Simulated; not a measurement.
# SiS2 (I-42d) in the unnamed code: band structure with HSE06

Aim: the band structure of SiS2 with HSE06.

Program: the unnamed code. These are calculated values, not measurements. Logs are shortened: lines on timing, memory, paths and dates and some standing lists are left out, and cuts for length are marked.

### 1 The crystal as given

It takes space group I-42d (No. 122, tetragonal). The conventional cell has a = 5.559 Å, b = 5.559 Å, c = 8.674 Å, α = 90.00°, β = 90.00°, γ = 90.00°. Around S (site symmetry 2) lie 2 Si at 2.14 Å. Si (site symmetry -4) is surrounded by 4 S at 2.14 Å.

The cell comes from a database or a generator and needn't be the stable form of this composition.

### 2 Band structure, HSE06

Input file input:

```
crystal:
  lattice:
    - [-2.7796146958, 2.7796146958, 4.3369798791]
    - [2.7796146958, -2.7796146958, 4.3369798791]
    - [2.7796146958, 2.7796146958, -4.3369798791]
  atoms:
    - { symbol: S, position: [0.65798887, 0.625, 0.53298887] }
    - { symbol: S, position: [0.375, 0.90798887, 0.03298887] }
    - { symbol: S, position: [0.875, 0.34201113, 0.96701113] }
    - { symbol: S, position: [0.09201113, 0.125, 0.46701113] }
    - { symbol: Si, position: [0.0, 0.0, 0.0] }
    - { symbol: Si, position: [0.75, 0.25, 0.5] }
hamiltonian:
  xc: hse06
  pseudopotentials: { kind: paw }
kpoints:
  mp_grid: { grid: [6, 6, 6] }
  band_path:
    path:
      - [[0.0, 0.0, 0.0], [0.0, 0.0, 0.5], [-0.2053829502, 0.2053829502, 0.5], [-0.3526914751, 0.3526914751, 0.3526914751], [0.0, 0.0, 0.0], [0.5, 0.5, -0.5], [0.3526914751, 0.6473085249, -0.3526914751], [0.0, 0.5, 0.0], [0.25, 0.25, 0.25], [0.5, 0.5, -0.2053829502], [0.5, 0.5, -0.5]]
      - [[0.0, 0.0, 0.5], [0.25, 0.25, 0.25]]
    npoints: 4
scf:
  occupations: { method: fermi_dirac, width: 0.05 }
  n_extra_bands: 15
output:
  forces: true
  stress: true
  eigenvalues: true
  fatbands: false
  write_density: true
  write_potential: true
  elf: true
  volumetric_format: npy
```

Potentials or basis: unnamed-code PAW.

Output:

```text
Warning: output.stress: scf.convergence.dr2_threshold = 1e-7 eV (the SCF's general default) is looser than the 6e-10 eV advised for a printed stress (1e-10 eV for each atom of the cell: 6). What an SCF threshold leaves in a stress goes as its square root, and in the free energy as the threshold itself, and one threshold admits the most on a small cell: of the crystals measured, under no hybrid functional and no lock of the moments, on runs that ended without the residual-converged pass, on stresses that held no estimate of that error, the worst erred by over 100 MPa in a component at 1e-7 eV an atom and by under 5 at 1e-10. Set scf.convergence.dr2_threshold to 6e-10 eV or tighter. The threshold is an SCF's pass mark: one that does not reach it within its budget of iterations ends unconverged, or closes short of it on a stop that the run arms, and scf.convergence.dr2_threshold's page says what that costs each kind of run
Warning: output.stress: scf.exx.energy_threshold = 1e-6 eV is looser than the 6e-8 eV advised for a stress under a hybrid functional (1e-8 eV for each atom of the cell: 6). Every SCF of the exchange loop can meet its threshold on dr2 while the loop round them stops early: no threshold on dr2 bounds what that leaves in the stress. Set scf.exx.energy_threshold to 6e-8 eV or tighter. The threshold is the loop's pass mark: a loop that does not reach it within its budget of cycles ends unconverged, and scf.exx.energy_threshold's page has the law
scf.n_extra_bands = 15 over 16 filled bands (N_el = 32.0): the run solves 31 bands
GPUs: using 1 of 1 available (devices: 1).
Engine: dft, x86_64-unknown-linux-gnu
Pseudopotentials: kind: paw
Pseudopotential: S, paw, valence charge 6, recommended cutoff 420 eV (normal), S.paw
Pseudopotential: Si, paw, valence charge 4, recommended cutoff 420 eV (normal), Si.paw
Functional definition: HSE06
  parameter a = 0.25
  parameter omega = 0.11/bohr
  exchange = pbe_x - a*pbe_x_sr(omega) + a*exact_x_sr(omega)
  correlation = pbe_c
device memory: the entry about to start is reckoned to put 1.6 GiB on a device that reports 72.0 GiB free (of which the cap on the GPU budget leaves the run 18.0 GiB)
GPU FFT provider: cuFFT
GPU libraries: cuBLAS 13.8.2, cuFFT 12.4.0, cuSOLVER 12.3.4
Crystal: 6 atoms, lattice volume = 134.034 Å³
Basis set: ecut = 420 eV, 2631 PW (Γ), exchange–correlation on 80×80×80 points (8 copies of the dense FFT grid, shifted against one another)
Bands: 31, of which v1, the nominal top of the filled ones, is band 16 counted from 1 (15 counted from 0)
Symmetry: 8 space group operations
Space group: I-42d (ITA 122), of the structure as read, at distance tolerance 5.1e-5 Å
k-points: 30 of 216 (time reversal used)
Non-local potential: S, projectors of the file, l = 0: 2, l = 1: 2, l = 2: 2
Non-local potential: Si, projectors of the file, l = 0: 2, l = 1: 2, l = 2: 2
PAW form: soft (Blöchl's): semilocal exchange-correlation on the pseudo side does not see the compensation charge
PAW frozen core: S, regenerated for the run's functional, and the local potential with it (the file was generated under x = pbe(κ = 0.804, μ = 0.2195149727645171), c = pbe(β = 0.06672455060314922))
PAW frozen core: Si, regenerated for the run's functional, and the local potential with it (the file was generated under x = pbe(κ = 0.804, μ = 0.2195149727645171), c = pbe(β = 0.06672455060314922))
PAW one-centre angular grid: S, 110 points (default); XC on 64 Gauss nodes
PAW one-centre angular grid: Si, 110 points (default); XC on 64 Gauss nodes
Initial density: superposition of atomic densities (neutral atoms: chi_scale 0, normalization atom), corrected by the library's trained network
Initial wavefunctions: pseudopotential atomic-orbital guess
GPU buffer pool allocated for 64000 grid points (all kernels)
GPU transforms: local potential and band sums: pruned to the plane-wave sphere, on 40×40×40
Functional: x = pbe(κ = 0.804, μ = 0.2195149727645171), c = pbe(β = 0.06672455060314922), warm-up for x = pbe(κ = 0.804, μ = 0.2195149727645171) + 0.25 (exact − pbe) at short range (hse, ω = 0.20786987370883472 Å⁻¹), c = pbe(β = 0.06672455060314922); HSE06 as pw.x's `hse` composes it (authors' and Libxc's form: `xc: wpbeh`)
SCF iter   1: F=—  HF=-4883.609829 eV  |F-HF|=—  |Δ(HF+E_count)|=         —  Δρ=1.31e-3  dr2=1.63e-3  ethr=1.77e-3  ⟨swp⟩=12.3  Hψ=5375  notcnv=0
preconditioner: auto → none  [insulator: Δε(μ)=3.190 eV  Ē_g=12.415 eV  σ=0.050 eV  W_gap=1.00  n_scr=14 (ndim 8)  ℏωp=18.1 eV  f_vac=0.000  D(μ)=0.00/eV (n_scr^D=0)]
SCF iter   2: F=-4883.608440 eV  HF=-4883.607974 eV  |F-HF|=4.66e-4  |Δ(HF+E_count)|=   1.85e-3  Δρ=6.04e-4  dr2=2.82e-4  ethr=5.08e-6  ⟨swp⟩=4.5  Hψ=2352  notcnv=0  defer=3
SCF 1 stopped early in 2 iterations: F = -4883.608440 eV  dr2 = 2.82e-4
device memory: the entry about to start is reckoned to put 2.0 GiB (of the 2.2 GiB reckoned in all, the device holds 0.2 GiB already) on a device that reports 71.8 GiB free (of which the cap on the GPU budget leaves the run 17.8 GiB)
GPU FFT provider: cuFFT
GPU libraries: cuBLAS 13.8.2, cuFFT 12.4.0, cuSOLVER 12.3.4
Initial density: handed on by an earlier stage of this run
Initial wavefunctions: those handed on with the density
GPU buffer pool allocated for 64000 grid points (all kernels)
GPU transforms: local potential and band sums: pruned to the plane-wave sphere, on 40×40×40
Functional: x = pbe(κ = 0.804, μ = 0.2195149727645171) + 0.25 (exact − pbe) at short range (hse, ω = 0.20786987370883472 Å⁻¹), c = pbe(β = 0.06672455060314922); HSE06 as pw.x's `hse` composes it (authors' and Libxc's form: `xc: wpbeh`)
Exchange kernel: α = 0.2500, screened, ω = 0.2079 Å⁻¹, Wigner–Seitz truncation, v(0) = 1046.9320 eV·Å³, q-mesh 6×6×6, nearest image of the exchange supercell L = 33.36 Å, pair-density grid 24×24×24, without the augmentation charges, whose exchange is taken in its separable form by FFT convolution over the k-point mesh (sized by the pseudopotential files, 32×32×32 at the most), smooth part of the exact exchange by density-matrix convolution in up to 6.86 GiB of GPU memory as planned if the GPU has room (build and FFT work areas not counted)
Frozen-core exchange: fock
SCF iter   1: F=—  HF=-4886.904512 eV  |F-HF|=—  |Δ(HF+E_count)|=         —  Δρ=4.10e-3  dr2=3.33e-2  ethr=8.80e-6  ⟨swp⟩=8.9  Hψ=4562  notcnv=0
preconditioner: auto → none  [insulator: Δε(μ)=4.206 eV  Ē_g=14.122 eV  σ=0.050 eV  W_gap=1.00  n_scr=14 (ndim 8)  ℏωp=18.1 eV  f_vac=0.000  D(μ)=0.00/eV (n_scr^D=0)]
SCF iter   2: F=—  HF=-4886.893286 eV  |F-HF|=—  |Δ(HF+E_count)|=   1.12e-2  Δρ=1.77e-3  dr2=4.16e-3  ethr=8.80e-6  ⟨swp⟩=4.0  Hψ=2868  notcnv=0
SCF iter   3: F=—  HF=-4886.901846 eV  |F-HF|=—  |Δ(HF+E_count)|=   8.56e-3  Δρ=1.12e-3  dr2=1.28e-3  ethr=8.80e-6  ⟨swp⟩=3.2  Hψ=1674  notcnv=0  defer=2
iter 4 solved again at ethr=3.24e-7 eV; its pass at ethr=3.78e-6 eV (dr2=1.04e-4 eV) is discarded
SCF iter   4: F=—  HF=-4886.901481 eV  |F-HF|=—  |Δ(HF+E_count)|=   3.64e-4  Δρ=3.69e-4  dr2=1.44e-4  ethr=3.24e-7  ⟨swp⟩=2.2  Hψ=2884  notcnv=0
SCF iter   5: F=—  HF=-4886.901652 eV  |F-HF|=—  |Δ(HF+E_count)|=   1.71e-4  Δρ=1.09e-4  dr2=3.04e-5  ethr=3.24e-7  ⟨swp⟩=2.7  Hψ=1444  notcnv=0  defer=1
SCF iter   6: F=-4886.901645 eV  HF=-4886.901645 eV  |F-HF|=6.89e-7  |Δ(HF+E_count)|=   7.20e-6  Δρ=2.07e-5  dr2=1.11e-6  ethr=7.33e-8  ⟨swp⟩=3.9  Hψ=1989  notcnv=0  defer=1
SCF 2 stopped early in 6 iterations: F = -4886.901645 eV  dr2 = 1.11e-6
  Residual-converged pass: ⟨swp⟩=4.0  Hψ=2148  notcnv=0  max |occ|·‖R‖ = 6.5e-6 eV (tolerance 6.7e-6 eV)  dr2=1.14e-6  dr2_onsite=1.94e-8  max |Δocc| = 0.0e0
hybrid outer 1: dexx = +1.026e-2 eV, tail = 7.29e-6 eV
GPU FFT provider: cuFFT
GPU libraries: cuBLAS 13.8.2, cuFFT 12.4.0, cuSOLVER 12.3.4
GPU buffer pool allocated for 64000 grid points (all kernels)
GPU transforms: local potential and band sums: pruned to the plane-wave sphere, on 40×40×40
Exchange kernel: α = 0.2500, screened, ω = 0.2079 Å⁻¹, Wigner–Seitz truncation, v(0) = 1046.9320 eV·Å³, q-mesh 6×6×6, nearest image of the exchange supercell L = 33.36 Å, pair-density grid 24×24×24, without the augmentation charges, whose exchange is taken in its separable form by FFT convolution over the k-point mesh (sized by the pseudopotential files, 32×32×32 at the most), smooth part of the exact exchange by density-matrix convolution in up to 6.86 GiB of GPU memory as planned if the GPU has room (build and FFT work areas not counted)
Frozen-core exchange: fock
SCF iter   1: F=—  HF=-4886.901571 eV  |F-HF|=—  |Δ(HF+E_count)|=         —  Δρ=1.79e-5  dr2=3.37e-7  ethr=1.14e-7  ⟨swp⟩=7.3  Hψ=3094  notcnv=0
preconditioner: auto → none  [insulator: Δε(μ)=4.211 eV  Ē_g=14.134 eV  σ=0.050 eV  W_gap=1.00  n_scr=14 (ndim 8)  ℏωp=18.1 eV  f_vac=0.000  D(μ)=0.00/eV (n_scr^D=0)]
SCF iter   2: F=—  HF=-4886.901571 eV  |F-HF|=—  |Δ(HF+E_count)|=   8.24e-8  Δρ=7.11e-6  dr2=2.85e-8  ethr=8.02e-10  ⟨swp⟩=3.0  Hψ=1833  notcnv=0
SCF iter   3: F=—  HF=-4886.901571 eV  |F-HF|=—  |Δ(HF+E_count)|=   8.49e-8  Δρ=1.38e-6  dr2=7.16e-9  ethr=5.39e-11  ⟨swp⟩=6.0  Hψ=2578  notcnv=0  defer=28
SCF iter   4: F=-4886.901571 eV  HF=-4886.901571 eV  |F-HF|=2.73e-12  |Δ(HF+E_count)|=   2.24e-9  Δρ=9.77e-8  dr2=4.49e-11  ethr=2.04e-11  ⟨swp⟩=3.3  Hψ=1793  notcnv=0  defer=2
SCF 3 converged in 4 iterations: F = -4886.901571 eV  dr2 = 4.49e-11
  Residual-converged pass: ⟨swp⟩=3.0  Hψ=1765  notcnv=0  max |occ|·‖R‖ = 6.9e-7 eV (tolerance 7.7e-7 eV)  dr2=4.48e-11  dr2_onsite=9.62e-13  max |Δocc| = 0.0e0
hybrid outer 2: dexx = +1.147e-7 eV, tail = 1.49e-9 eV, Δε = 6.16e-4 eV (about 9.60e-6 eV left of the loop's levels), ΔF = 1.27e-3 eV/Å (tail 1.26e-4)
device memory: the entry about to start is reckoned to put 0.9 GiB on a device that reports 71.9 GiB free (of which the cap on the GPU budget leaves the run 18.0 GiB)
NSCF: frozen V_eff on 46 k-points, pencils in batches of 32, up to order 140
hybrid SCF converged: 2 outer / 10 inner (+2 warm-up), last move |dexx| = 1.15e-7 eV, tail = 1.49e-9 eV
Stability not checked: this state was not tested for a lower state beside it, because the functional holds exact exchange (a hybrid, or Hartree-Fock), whose exchange loop this test does not read (fock_operator; see scf.lower_state_search)
Free energy (F): -4886.901571 eV
Frozen-core exchange: fock
Harris-Foulkes:  -4886.901571 eV  (|F-HF|=2.73e-12)
Internal energy: -4886.901571 eV  (E = F + TS)
E sigma→0 (E₀):  -4886.901571 eV
Fermi energy:    4.967042 eV
--- Per-component energies (eV) ---
  E_band       = -91.215529
  E_kinetic    = 512.350077
  E_local      = -706.012083  (includes V_loc(G=0)·N_el)
  E_nonlocal   = 161.809529
  E_hartree    = 223.135009
  E_xc         = -402.723912
  E_vxc        = -358.516138  (∫ρ·V_xc dr)
  E_exx        = -57.069573  (= α·E_x^exact, valence–valence)
  E_paw        = -3469.570069  (= ΣΔE_a)
  E_vpaw       = -32.977922  (= ΣTr[D̂ρ^β])
  E_aug_tail   = 0.000017  (compensation charges beyond the density's cutoff)
  E_ewald      = -1148.328938
  E_core_change = -0.491627  (= ΣΔE_core)
  E_smearing   = -0.000000  (= −TS)
  E_closure    = -0.000000  (closes the sum)
  Σ components = -4886.901571   (vs F -4886.901571, Δ=0.00e0)
--- Forces (eV/Å), atoms counted from 1 ---
  atom   1  S      0.00000000     0.04056990     0.00000000
  atom   2  S      0.04056990    -0.00000000     0.00000000
  atom   3  S     -0.04056990     0.00000000    -0.00000000
  atom   4  S      0.00000000    -0.04056990     0.00000000
  atom   5  Si     0.00000000     0.00000000    -0.00000000
  atom   6  Si     0.00000000     0.00000000     0.00000000
  max |Σ_I F_I| component: 9.89e-17 eV/Å
--- Stress (GPa, compression-positive) ---
        0.096918      -0.000000       0.000000
       -0.000000       0.096918      -0.000000
        0.000000      -0.000000       0.176033
  P = ⅓ Tr σ = 0.1233 GPa (1.233 kbar)
--- Band table (eV; the first three rows and the last of 30) ---
  k-point 0: bands = ["-12.7172", "-10.1492", "-10.1492", "-9.6123", "-6.2340", "-2.3619", "-2.3619", "-1.5252", "-1.4568", "-0.5925", "0.9561", "1.3886", "1.3886", "2.3277", "2.3277", "2.6804", "7.0199", "8.2432", "8.3963", "9.7300", "9.7300", "10.3903", "11.6074", "11.6074", "11.8612", "12.5263", "13.3741", "13.5185", "13.7760", "15.0533", "15.1103"]
  k-point 1: bands = ["-12.5688", "-10.3854", "-10.1871", "-9.7052", "-5.9730", "-2.9737", "-2.1792", "-1.2919", "-0.8120", "-0.7093", "1.1858", "1.3894", "1.4753", "1.9364", "2.2217", "2.4170", "7.3665", "8.5515", "8.7450", "9.4902", "9.7842", "10.4862", "11.0195", "11.1244", "12.2466", "12.5982", "12.8318", "13.4543", "14.0894", "14.1562", "14.7833"]
  k-point 2: bands = ["-12.1529", "-10.9208", "-10.2326", "-9.9475", "-5.3416", "-3.7757", "-1.6829", "-1.0758", "-0.8732", "0.0111", "0.6324", "1.3552", "1.8696", "1.9369", "2.2390", "2.3669", "7.7915", "8.1621", "8.7788", "9.1612", "9.8051", "9.8969", "10.4957", "11.6616", "11.8252", "12.7039", "12.8208", "12.9907", "13.9185", "14.4009", "14.8692"]
  k-point 29: bands = ["-11.5352", "-11.5352", "-10.2617", "-10.2617", "-4.2216", "-4.2216", "-1.4537", "-1.4537", "0.5074", "0.5074", "0.8198", "0.8198", "0.8329", "0.8329", "2.6236", "2.6236", "7.4877", "7.4877", "7.5523", "7.5523", "10.0476", "10.0476", "11.2884", "11.2884", "12.1393", "12.1393", "13.8671", "13.8671", "15.0605", "15.0605", "15.4387"]
```

Wall time 2.7 min (1 × NVIDIA H100 80GB HBM3 with 2 threads of AMD EPYC 7R13 (Zen 3), shared host); peak memory 4.1 GiB.

What came out:

- Free energy: -4886.9016 eV
- Pressure: 0.1 GPa
- Largest force: 0.041 eV/Å
- Band gap on the k mesh: 4.21 eV, indirect (least direct gap 4.34 eV)
- Band gap along the path: 4.22 eV, indirect (least direct gap 4.34 eV)

Forces on the atoms (eV/Å):
```
S    0.000  0.041  0.000
S    0.041  0.000  0.000
S   -0.041  0.000  0.000
S    0.000 -0.041  0.000
Si   0.000  0.000  0.000
Si   0.000  0.000  0.000
```

Levels at the corners of the path, in eV from the valence-band top:
```tsv
point	band 13	band 14	band 15	band 16	band 17	band 18	band 19	band 20
Γ	-1.42	-0.48	-0.48	-0.12	4.22	5.44	5.59	6.93
X	-0.76	-0.76	-0.23	-0.23	4.97	4.97	5.89	5.89
Y	-0.92	-0.92	-0.23	-0.23	4.92	4.92	5.97	5.97
S	-1.72	-0.78	-0.54	0.00	4.46	5.01	5.23	5.97
Γ	-1.42	-0.48	-0.48	-0.12	4.22	5.44	5.59	6.93
Z	-1.97	-1.97	-0.18	-0.18	4.68	4.68	4.75	4.75
S1	-1.72	-0.78	-0.54	0.00	4.46	5.01	5.23	5.97
N	-1.05	-0.99	-0.30	-0.22	4.92	5.68	5.77	6.15
P	-0.58	-0.58	-0.51	-0.51	5.07	5.07	5.71	5.71
Y1	-0.92	-0.92	-0.23	-0.23	4.92	4.92	5.97	5.97
Z	-1.97	-1.97	-0.18	-0.18	4.68	4.68	4.75	4.75
X	-0.76	-0.76	-0.23	-0.23	4.97	4.97	5.89	5.89
P	-0.58	-0.58	-0.51	-0.51	5.07	5.07	5.71	5.71
```

Caveat: the PAW data sets come from PBE, with cores solved anew for the run's functional, which leaves a small shift of forces and pressure; the thresholds are loose for stress.
